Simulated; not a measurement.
**Li$_{32}$TeSe$_{15}$: course of a relaxation**

These are results of DFT PBE, scalar-relativistic, plane waves, PAW, not measurements. Settings: 420 eV cutoff, 2×2×2 k-mesh, shifted by half a step, Gaussian smearing of 0.01 eV, no spin polarisation.

What was changed: Te on a Se site (Wyckoff letter a), charge +0, atoms relaxed at the host's cell.

In a supercell of 48 atoms the defect feels its periodic images.

Spin polarisation was left out.

Command:

```bash
dft run input.yaml --threads 4 --pin off --max-ram 6144MiB --backend cpu --events-out ev --progress --plain --runs-dir out
```

Input:

```yaml
crystal:
  lattice:
    - [-6.0061205977, -6.0061205977, 6.0061205977]
    - [6.0061205977, -6.0061205977, -6.0061205977]
    - [6.0061205977, 6.0061205977, 6.0061205977]
  atoms:
    - { symbol: Li, position: [0.25, 0.75, 0.75] }
    - { symbol: Li, position: [0.0, 0.75, 0.0] }
    - { symbol: Li, position: [0.5, 0.5, 0.75] }
    - { symbol: Li, position: [0.25, 0.5, 0.0] }
    - { symbol: Li, position: [0.0, 0.5, 0.25] }
    - { symbol: Li, position: [0.75, 0.75, 0.25] }
    - { symbol: Li, position: [0.5, 0.75, 0.5] }
    - { symbol: Li, position: [0.0, 0.0, 0.75] }
    - { symbol: Li, position: [0.75, 0.25, 0.75] }
    - { symbol: Li, position: [0.5, 0.25, 0.0] }
    - { symbol: Li, position: [0.25, 0.25, 0.25] }
    - { symbol: Li, position: [0.0, 0.25, 0.5] }
    - { symbol: Li, position: [0.75, 0.5, 0.5] }
    - { symbol: Li, position: [0.75, 0.0, 0.0] }
    - { symbol: Li, position: [0.5, 0.0, 0.25] }
    - { symbol: Li, position: [0.25, 0.0, 0.5] }
    - { symbol: Li, position: [0.25, 0.75, 0.25] }
    - { symbol: Li, position: [0.0, 0.75, 0.5] }
    - { symbol: Li, position: [0.5, 0.5, 0.25] }
    - { symbol: Li, position: [0.25, 0.5, 0.5] }
    - { symbol: Li, position: [0.0, 0.5, 0.75] }
    - { symbol: Li, position: [0.75, 0.75, 0.75] }
    - { symbol: Li, position: [0.5, 0.75, 0.0] }
    - { symbol: Li, position: [0.0, 0.0, 0.25] }
    - { symbol: Li, position: [0.75, 0.25, 0.25] }
    - { symbol: Li, position: [0.5, 0.25, 0.5] }
    - { symbol: Li, position: [0.25, 0.25, 0.75] }
    - { symbol: Li, position: [0.0, 0.25, 0.0] }
    - { symbol: Li, position: [0.75, 0.5, 0.0] }
    - { symbol: Li, position: [0.75, 0.0, 0.5] }
    - { symbol: Li, position: [0.5, 0.0, 0.75] }
    - { symbol: Li, position: [0.25, 0.0, 0.0] }
    - { symbol: Te, position: [0.0, 0.5, 0.5] }
    - { symbol: Se, position: [0.75, 0.5, 0.75] }
    - { symbol: Se, position: [0.25, 0.25, 0.5] }
    - { symbol: Se, position: [0.0, 0.25, 0.75] }
    - { symbol: Se, position: [0.75, 0.25, 0.0] }
    - { symbol: Se, position: [0.5, 0.5, 0.0] }
    - { symbol: Se, position: [0.25, 0.5, 0.25] }
    - { symbol: Se, position: [0.75, 0.75, 0.5] }
    - { symbol: Se, position: [0.5, 0.0, 0.5] }
    - { symbol: Se, position: [0.25, 0.0, 0.75] }
    - { symbol: Se, position: [0.0, 0.0, 0.0] }
    - { symbol: Se, position: [0.75, 0.0, 0.25] }
    - { symbol: Se, position: [0.5, 0.25, 0.25] }
    - { symbol: Se, position: [0.5, 0.75, 0.75] }
    - { symbol: Se, position: [0.25, 0.75, 0.0] }
    - { symbol: Se, position: [0.0, 0.75, 0.25] }
  host:
    lattice:
      - [0.0, 3.0030602988, 3.0030602988]
      - [3.0030602988, 0.0, 3.0030602988]
      - [3.0030602988, 3.0030602988, 0.0]
    atoms:
      - { symbol: Li, position: [0.75, 0.75, 0.75] }
      - { symbol: Li, position: [0.25, 0.25, 0.25] }
      - { symbol: Se, position: [0.0, 0.0, 0.0] }
basis:
  ecutwfc: 420
  xc_grid: 2
kpoints:
  mp_grid: { grid: [2, 2, 2], shift: [0.5, 0.5, 0.5] }
hamiltonian:
  xc: pbe
scf:
  occupations: { method: gaussian, width: 0.01 }
output:
  forces: true
  stress: false
  eigenvalues: true
  charged_corrections:
    defect_position: [0.0, 0.5, 0.5]
    epsilon: [[8.208, 0.0, 0.0], [0.0, 8.208, 0.0], [0.0, 0.0, 8.208]]
  write_density: true
  write_potential: true
  elf: true
  volumetric_format: npy
relax:
  adjacent_minimum: "off"
  f_tol: 0.025
  max_steps: 45
```

F is the free energy.

Steps:

| step | F − F(1) (eV) | largest force component (eV/Å) |
| --- | --- | --- |
| 1 | 0.0000 | 0.277 |
| 2 | -0.1142 | 0.161 |
| 3 | -0.2044 | 0.047 |
| 4 | -0.2117 | 0.007 |

Relaxed structure:

```yaml
crystal:
  lattice:
    - [-6.00612, -6.00612, 6.00612]
    - [6.00612, -6.00612, -6.00612]
    - [6.00612, 6.00612, 6.00612]
  atoms:
    - { symbol: Li, position: [0.26096, 0.76096, 0.76096] }
    - { symbol: Li, position: [0.00000, 0.75134, 0.00045] }
    - { symbol: Li, position: [0.50045, 0.50000, 0.75134] }
    - { symbol: Li, position: [0.25134, 0.50000, 0.00045] }
    - { symbol: Li, position: [0.00000, 0.50000, 0.23904] }
    - { symbol: Li, position: [0.74866, 0.74911, 0.24866] }
    - { symbol: Li, position: [0.50045, 0.75134, 0.50000] }
    - { symbol: Li, position: [0.00000, 0.00045, 0.75134] }
    - { symbol: Li, position: [0.74866, 0.24866, 0.74911] }
    - { symbol: Li, position: [0.49955, 0.25089, 0.99955] }
    - { symbol: Li, position: [0.24911, 0.24866, 0.24866] }
    - { symbol: Li, position: [0.00000, 0.23904, 0.50000] }
    - { symbol: Li, position: [0.73904, 0.50000, 0.50000] }
    - { symbol: Li, position: [0.75089, 0.99955, 0.99955] }
    - { symbol: Li, position: [0.49955, 0.99955, 0.25089] }
    - { symbol: Li, position: [0.25134, 0.00045, 0.50000] }
    - { symbol: Li, position: [0.25134, 0.75134, 0.25089] }
    - { symbol: Li, position: [0.00000, 0.76096, 0.50000] }
    - { symbol: Li, position: [0.49955, 0.50000, 0.24866] }
    - { symbol: Li, position: [0.26096, 0.50000, 0.50000] }
    - { symbol: Li, position: [0.00000, 0.50000, 0.76096] }
    - { symbol: Li, position: [0.75089, 0.75134, 0.75134] }
    - { symbol: Li, position: [0.50045, 0.74911, 0.00045] }
    - { symbol: Li, position: [0.00000, 0.99955, 0.24866] }
    - { symbol: Li, position: [0.73904, 0.23904, 0.23904] }
    - { symbol: Li, position: [0.49955, 0.24866, 0.50000] }
    - { symbol: Li, position: [0.25134, 0.25089, 0.75134] }
    - { symbol: Li, position: [0.00000, 0.24866, 0.99955] }
    - { symbol: Li, position: [0.74866, 0.50000, 0.99955] }
    - { symbol: Li, position: [0.74866, 0.99955, 0.50000] }
    - { symbol: Li, position: [0.50045, 0.00045, 0.74911] }
    - { symbol: Li, position: [0.24911, 0.00045, 0.00045] }
    - { symbol: Te, position: [0.00000, 0.50000, 0.50000] }
    - { symbol: Se, position: [0.74837, 0.50000, 0.75163] }
    - { symbol: Se, position: [0.25163, 0.24837, 0.50000] }
    - { symbol: Se, position: [0.00000, 0.24837, 0.75163] }
    - { symbol: Se, position: [0.74837, 0.24837, 0.99674] }
    - { symbol: Se, position: [0.50000, 0.50000, 0.00000] }
    - { symbol: Se, position: [0.25163, 0.50000, 0.24837] }
    - { symbol: Se, position: [0.74837, 0.75163, 0.50000] }
    - { symbol: Se, position: [0.50000, 0.00000, 0.50000] }
    - { symbol: Se, position: [0.25163, 0.00326, 0.75163] }
    - { symbol: Se, position: [0.00000, 0.00000, 0.00000] }
    - { symbol: Se, position: [0.74837, 0.99674, 0.24837] }
    - { symbol: Se, position: [0.49674, 0.24837, 0.24837] }
    - { symbol: Se, position: [0.50326, 0.75163, 0.75163] }
    - { symbol: Se, position: [0.25163, 0.75163, 0.00326] }
    - { symbol: Se, position: [0.00000, 0.75163, 0.24837] }
```

The run converged. The run took 43 s on 4 threads of Arm Neoverse V1, on a shared host, peak memory 2.2 GiB.